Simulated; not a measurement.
**¹⁷O NMR of the central transition in Li₂H₆PtO₆**

Cell: a Materials Project structure (computed, not necessarily an observed phase), atoms as given.

Space group P-3 (No. 147); a = 5.5047, c = 4.8248 Å, γ = 120.00°.

| site | Wyckoff | site symmetry | x | y | z |
| --- | --- | --- | --- | --- | --- |
| Li | 2d | 3.. | 0.3333 | 0.6667 | 0.9440 |
| H | 6g | 1 | 0.6538 | 0.7757 | 0.3852 |
| Pt | 1a | -3.. | 0.0000 | 0.0000 | 0.0000 |
| O | 6g | 1 | 0.6879 | 0.6872 | 0.2258 |

One atom of each set is listed.

The numbers come from a DFT calculation (PBE, plane waves and PAW, scalar-relativistic, 420 eV cutoff, Γ-centred 5×5×5 k-points, Fermi–Dirac smearing 0.02 eV).

¹⁷O has I = 5/2 and Q = -25.58 mb (Pyykkö 2018); at 18.8 T its Larmor frequency is ν₀ = 108.6 MHz. Only the quadrupole interaction is simulated: positions count from each site's isotropic chemical shift, and J coupling is left out, as are shift anisotropy and dipolar coupling, which fast spinning averages.

Simulated pattern of one O site (fast magic-angle spinning, Gaussian broadening 0.5 kHz):

(offset (kHz), height): (-10.67, 0), (-10.18, 4), (-9.70, 9), (-9.22, 11), (-8.73, 20), (-8.25, 24), (-7.77, 26), (-7.28, 29), (-6.80, 31), (-6.32, 36), (-5.83, 54), (-5.35, 100), (-4.87, 88), (-4.38, 86), (-3.90, 92), (-3.42, 71), (-2.93, 57), (-2.45, 50), (-1.97, 45), (-1.48, 41), (-1.00, 38), (-0.52, 33), (-0.03, 13), (0.45, 0)

Question: Which |C_Q| and η does the pattern imply?

Answer: The pattern spans 10.1 kHz before broadening and its centre of gravity is at -4.40 kHz, which fixes P_Q; the places of the horns and steps fix η. That gives P_Q = 8.92 MHz, |C_Q| = 8.24 MHz and η = 0.72. The sign of C_Q can't be read from the pattern.

At O V_zz stands upright on the plane through its three neighbours (within 9°).

Without spin–orbit coupling the gradients at and beside Pt can be off by some per cent, at some sites by more.

The run behind this (15 atoms in its input) took 17 s on one thread of AMD EPYC 7R43 (Zen 3). Launch command: `dft run input.yaml --threads 1 --pin off --max-ram 2560MiB --backend cpu --events-out ev --progress --plain --runs-dir out`. The host was shared, and the program was a development build.
